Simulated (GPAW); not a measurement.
InBi in GPAW: convergence with convergence criteria

The system is InBi.

```
CELL_PARAMETERS angstrom
0.00000 3.38354 3.38354
3.38354 0.00000 3.38354
3.38354 3.38354 0.00000
ATOMIC_POSITIONS crystal
Bi 0.75000 0.75000 0.75000
In 0.00000 0.00000 0.00000
```

Measurements of this composition are mostly on another form, of space group No. 129.

* Program: GPAW 26.7.0
* Task: convergence study
* Functional: r2SCAN
* Potentials or basis: GPAW PAW data sets (gpaw-data 1.2.1)
* Cutoff: 600 eV
* Basis: pw
* k mesh: 7 × 7 × 7
* Occupations: fermi-dirac, width 0.05 eV
* Spin: no spin polarisation

These are the settings of the first run; the series varies convergence criteria, with any setting tied to it.

Hardware: 1 thread of Arm Neoverse V1, on a shared host.

```csv
convergence criteria,"energy less the tightest run, at zero smearing (meV/atom)",SCF cycles,CPU time (s),peak memory (GiB)
density=0.001 energy=0.01 eigenstates=0.0001,0.00,13,100,0.39
default,0.00,16,140,0.39
density=1e-05 energy=1e-05,0.00,16,140,0.39
density=1e-05 forces=0.0001,0.00,17,150,0.39
density=1e-06 energy=1e-06 eigenstates=1e-10,0.00,18,170,0.39
```

Against the tightest run, the energy stays within 1 meV/atom from density=0.001 energy=0.01 eigenstates=0.0001 on. The tightest run that finished is the yardstick and may itself not be fully converged.
